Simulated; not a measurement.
Input of a run:

File input.yaml:

```yaml
crystal:
  lattice:
    - [4.5416723588, 0.0, 0.0]
    - [-2.2708361794, 3.9332036384, 0.0]
    - [0.0, 0.0, 4.2755360601]
  atoms:
    - { symbol: Co, position: [0.323654115, 0.0, 0.0], spin: 2.0 }
    - { symbol: Co, position: [0.676345885, 0.676345885, 0.0], spin: 2.0 }
    - { symbol: Co, position: [0.676345885, 0.0, 0.5], spin: 2.0 }
    - { symbol: Co, position: [0.0, 0.323654115, 0.0], spin: 2.0 }
    - { symbol: Co, position: [0.323654115, 0.323654115, 0.5], spin: 2.0 }
    - { symbol: Co, position: [0.0, 0.676345885, 0.5], spin: 2.0 }
    - { symbol: "N", position: [0.3333333333, 0.6666666667, 0.25] }
    - { symbol: "N", position: [0.6666666667, 0.3333333333, 0.75] }
hamiltonian:
  xc: pbe
  pseudopotentials: { kind: paw }
magnetization:
  spin_polarized: true
kpoints:
  mp_grid: { grid: [7, 7, 6] }
scf:
  occupations: { method: fermi_dirac, width: 0.05 }
output:
  forces: true
  stress: true
  eigenvalues: true
```

Potentials or basis: built-in PAW.

Run with:

```console
$ dft run input.yaml --threads 4 --pin off --max-ram 10240MiB --backend cpu --events-out ev --progress --plain --runs-dir out
```

Problem. Predict the site moments.

Solution. Co +0.92; N -0.03 μB.

Problem. Predict the largest force.

Solution. 0.133 eV/Å.

Forces on the atoms (eV/Å):
```
Co   0.133  0.000  0.000
Co  -0.067 -0.116  0.000
Co  -0.133  0.000  0.000
Co  -0.067  0.116  0.000
Co   0.067  0.116  0.000
Co   0.067 -0.116  0.000
N    0.000  0.000  0.000
N    0.000  0.000  0.000
```

Time and hardware: the PBE single point behind this (8 atoms in its input) took 15 s (wall time) on 4 threads of Intel Xeon Platinum 8375C (Ice Lake), with a peak memory of 0.65 GiB. The host was shared, and the program was a development build.
